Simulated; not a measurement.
## ZnS: Mg on a Zn site

Method: DFT PBE, scalar-relativistic, plane waves, PAW. Settings: 420 eV cutoff, 2×2×2 k-mesh, Gaussian smearing of 0.01 eV, no spin polarisation.

Host crystal, relaxed:

```
CELL_PARAMETERS angstrom
1.92366 1.11062 12.59321
-1.92366 1.11062 12.59321
0.00000 -2.22125 12.59321
ATOMIC_POSITIONS crystal
Zn 0.58336 0.58336 0.58336
Zn 0.99990 0.99990 0.99990
Zn 0.41656 0.41656 0.41656
Zn 0.16669 0.16669 0.16669
S 0.35407 0.35407 0.35407
S 0.10418 0.10418 0.10418
S 0.52096 0.52096 0.52096
S 0.93751 0.93751 0.93751
```

Supercell of 32 atoms, rows in host cell vectors: 2 0 -2; 0 2 -2; 1 1 -1. Atoms relax at the host's cell from a start displaced at random by 0.05 Å near the defect, so other minima may exist. The cell is small, so energies carry finite-size errors of tenths of an eV. The host's Kohn–Sham gap is 2.04 eV. Atoms are taken from and returned to the elements' standard states.

Defect: Mg on a Zn site at (0.583, 0.583, 0.583) of the host cell.

(1) What is the formation energy of the neutral defect?

(2) Does the neutral defect carry a moment, and how do its surroundings relax?

## Answers

(1) -1.13 eV.

(2) The neutral run had no spin polarisation, so a moment wasn't tested. The nearest neighbours before are 4 S at 2.36 Å; after relaxation the atoms near the site are 3 S at 2.42 Å, 1 S at 2.43 Å; the largest move is 0.08 Å.

Cost: 5 of the runs behind this (inputs of 2 to 32 atoms) needed 5.3 to 36 s of wall time each (median 10 s), on 1 to 10 threads of Intel Xeon 6975P-C (Granite Rapids) or Intel Xeon Platinum 8259CL (Skylake/Cascade Lake), where recorded. Of these: PBE single point, 5.6 s on 4 threads; PBE relaxation, 36 s on 4 threads. This isn't a like-for-like benchmark. Some machines were shared, so the times are rough. The program was a development build.
